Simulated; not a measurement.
A crystal relaxed with r2SCAN+rVV10 has space group P2_12_12_1 (No. 19) and a = 5.448 Å, b = 5.781 Å, c = 7.585 Å.

| atom | site | x | y | z |
| --- | --- | --- | --- | --- |
| H | 4a | 0.2589 | 0.6755 | 0.6321 |
| Xx | 4a | 0.2898 | 0.0917 | 0.6621 |
| O | 4a | 0.9276 | 0.0252 | 0.2566 |
| O | 4a | 0.3399 | 0.1968 | 0.0796 |
| O | 4a | 0.1000 | 0.8342 | 0.9461 |

The r2SCAN gap is indirect, 3.60 eV (Γ–X (0.46 of the way from Γ) to Γ), below the direct gap of 3.67 eV at Γ–X (0.20 of the way from Γ). The HSE06 gap is indirect, 4.46 eV (Γ–X (0.46 of the way from Γ) to Γ), below the direct gap of 4.53 eV at Γ–X (0.20 of the way from Γ). Meshes: r2SCAN 6×4×4, HSE06 4×4×2. r2SCAN's ε∞ is 3.7, 4.4 and 4.2 along x, y and z.

Question: Which element is Xx?
A. F
B. Cl
C. Br
D. I

Answer: D. Xx is I: O₃HI (P2_12_12_1) from a database structure. H has 2 O at 1.00–1.70 Å; I has 4 O at 1.80–2.42 Å; O has 1 H at 1.70 Å and 2 I at 1.83–2.42 Å; O has 1 H at 1.00 Å and 1 I at 1.92 Å; O has 1 I at 1.80 Å.

No spin polarisation and no zero-point or thermal motion.

Spin-orbit coupling is left out, which matters wherever the heavy atoms make up the band edges.

Where an edge lies off the special points, it is a point of the mesh or the k point where a search put PBE's edge or least direct gap, reused for the other functionals, whose own edges may lie a little apart.

The meshes of the hybrids are coarse, so their gaps aren't converged to the digits shown.

For a response run the program warns that the ground state's bands aren't all converged, so ε∞ carries an extra error.

Time and hardware: 7 timed runs behind this (inputs of 20 atoms) took 12 s to 2.6 min of wall time each (median 84 s), on one NVIDIA H100 GPU, with 2 threads of AMD EPYC 7R13 (Zen 3). Of these: PBE band structure, 12 s; r2SCAN single point, 14 s; r2SCAN+rVV10 relaxation, 33 s; HSE06 single point, 1.9 min. The times give a sense of scale, and aren't a controlled comparison. The hosts were shared, and the program was a development build.
